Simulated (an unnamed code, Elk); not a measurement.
**Deforming LiBr**

```
CELL_PARAMETERS angstrom
0.00000 2.74450 2.74450
2.74450 0.00000 2.74450
2.74450 2.74450 0.00000
ATOMIC_POSITIONS crystal
Li 0.00000 0.00000 0.00000
Br 0.50000 0.50000 0.50000
```

Atom numbers follow the list: Li1, Br2.

The cell is COD entry 1011363, as deposited and not checked against the literature; nothing was relaxed. It is an old determination, and later ones may differ.

Level of theory: DFT, PBE, all-electron APW+lo, Dirac cores, scalar-relativistic bands in Elk 11.2.3 with local patches.

The runs use a Γ-centred 9×9×9 k mesh, Fermi–Dirac smearing of 0.0272 eV, R·Kmax = 8 on the mean sphere radius, lmax = 10, no spin polarisation; the unnamed code's LAPW agrees with Elk's plain run of this crystal within 0.15 eV in the gap (where the two part, Elk's levels and gaps are left out).

Semilocal functionals give too small gaps.

x, y and z are the Cartesian axes of the cell as listed; fractional coordinates follow a strain, and an engineering shear is twice the off-diagonal strain component.

Vzz stands for the principal value of largest size of the field-gradient tensor, whatever its axis.

Question: One change gave: Vzz in 10²¹ V/m²: Li1 0 → 0.01 (η = 0.93), Br2 0 → -1.20 (η = 0.94); gap on the k mesh 4.98 → 4.88 eV. Which change was it?
A. xy engineering shear strain of -3 %
B. z strained by -3 % at fixed volume
C. atom 1 (Li) moved by (0.0000, 0.0000, 0.0400) Å

Answer: A. For atom 1 (Li) moved by (0.0000, 0.0000, 0.0400) Å: Vzz in 10²¹ V/m²: Li1 0 → 0 (under 0.004), Br2 0 → -0.01 (η = 0.00); gap on the k mesh 4.98 → 4.98 eV. For z strained by -3 % at fixed volume: Vzz in 10²¹ V/m²: Li1 0 → -0.04 (η = 0.00), Br2 0 → 0.47 (η = 0.00); gap on the k mesh 4.98 → 4.94 eV.

Wall times with 2 atoms in the input: unnamed code, 6.5 s, on one thread of Arm Neoverse V1 (where recorded). The times give a sense of scale. Some hosts were shared with other jobs. The unnamed code was a development build.
